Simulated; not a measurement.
**Sb2Ru: the cell at several levels of theory**

The task here is to estimate one member of a computed series from the others.

Program: an electronic-structure code. PAW datasets, plane waves, zero pressure. Calculated at 0 K for a non-magnetic cell.

### The structure to begin with

Space group Pnnm (No. 58), orthorhombic; a = 5.951 Å, b = 6.674 Å, c = 3.179 Å in the conventional setting, 21.05 Å³ an atom. Sb has 3 Ru at 2.63–2.65 Å and 1 Sb at 2.86 Å; Ru has 6 Sb at 2.63–2.65 Å.

The structure in full:

```xyz
6
Lattice="5.9514 0.0000 0.0000 0.0000 6.6743 0.0000 0.0000 0.0000 3.1790" Properties=species:S:1:pos:R:3 pbc="T T T"
Sb    1.0784    2.3961    0.0000
Sb    4.8730    4.2782    0.0000
Sb    4.0541    0.9411    1.5895
Sb    1.8973    5.7332    1.5895
Ru    0.0000    0.0000    0.0000
Ru    2.9757    3.3371    1.5895
```

The first run:

The input, input.yaml:

```yaml
crystal:
  lattice:
    - [5.9514, 0.0, 0.0]
    - [0.0, 6.6743, 0.0]
    - [0.0, 0.0, 3.179]
  atoms:
    - { symbol: Sb, position: [0.1812, 0.359, 0.0] }
    - { symbol: Sb, position: [0.8188, 0.641, 0.0] }
    - { symbol: Sb, position: [0.6812, 0.141, 0.5] }
    - { symbol: Sb, position: [0.3188, 0.859, 0.5] }
    - { symbol: Ru, position: [0.0, 0.0, 0.0] }
    - { symbol: Ru, position: [0.5, 0.5, 0.5] }
kpoints:
  mp_grid: { grid: [4, 4, 8] }
hamiltonian:
  xc: pbe
scf:
  occupations: { method: fermi_dirac, width: 0.02 }
relax:
  f_tol: 0.005
  cell: {}
output:
  write_density: true
  write_potential: true
  elf: true
  volumetric_format: npy
```

On the command line:

```console
dft run input.yaml --threads 8 --pin off --max-ram 20275MiB --backend cpu --events-out ev --progress --plain --runs-dir out
```

Steps of the session up to this table: Relaxation with PBE; Relaxing with r2SCAN; PBEsol: cell and atoms; Relaxation with LDA.

One table of the session follows, with a row left open; its other results are not shown here.

```
 level  a (Å)  b (Å)  c (Å)  volume (Å³/atom)
   PBE  6.024  6.749  3.226            21.857
r2SCAN  5.981  6.714  3.213            21.501
PBEsol  5.957  6.663  3.176            21.010
   LDA      ?      ?      ?                 ?
```

**Question.** Estimate the row for LDA.

As computed: a (Å): 5.917; b (Å): 6.619; c (Å): 3.158; volume (Å³/atom): 20.616. In the column «a (Å)» it is the lowest.

In words: From the start to the first minimum the volume moved by +3.9 %. LDA gives the smallest cell and PBE the largest; they differ by 6.0 % in volume, a mean of 2.0 % in length.

Wall-clock times with 6 atoms in the input: PBE relaxation, 11 s; PBEsol relaxation, 11 s; LDA relaxation, 12 s; r2SCAN relaxation, 19 s. They ran on 8 threads of Intel Xeon 6975P-C (Granite Rapids). Each time covers all that its run computed. The hosts were shared, so the times are rough. The program was a development build.
